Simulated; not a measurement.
Input and command of a plane-wave DFT calculation:

```yaml
crystal:
  lattice:
    - [1.500843248, 0.8665122532, 5.76671378]
    - [-1.500843248, 0.8665122532, 5.76671378]
    - [0.0, -1.7330245065, 5.76671378]
  atoms:
    - { symbol: Al, position: [0.80706128, 0.80706128, 0.80706128] }
    - { symbol: Al, position: [0.30673961, 0.30673961, 0.30673961] }
    - { symbol: O, position: [0.97182741, 0.97182741, 0.97182741] }
    - { symbol: O, position: [0.41787587, 0.41787587, 0.41787587] }
    - { symbol: O, position: [0.19349481, 0.19349481, 0.19349481] }
basis:
  ecutwfc: 500
kpoints:
  mp_grid: { grid: [12, 12, 12] }
hamiltonian:
  xc: r2scan
scf:
  occupations: { method: fermi_dirac, width: 2.04 }
output:
  forces: true
  stress: true
  eigenvalues: true
```

```bash
dft run input.yaml --threads 1 --pin off --max-ram 2560MiB --backend cpu --events-out ev --progress --plain --runs-dir out
```

Processor: Intel(R) Xeon(R) Platinum 8488C (Sapphire Rapids), 1 thread, on a host shared with other jobs.

**Question.** How long does it run, and how much memory does it take?

**Answer.** About 42 s on 1 thread of Intel(R) Xeon(R) Platinum 8488C (Sapphire Rapids), on a shared host, peak memory 0.7 GiB. It solves 34 bands at 189 k points (the mesh reduced by symmetry) with about 1167 plane waves, in 8 SCF iterations.
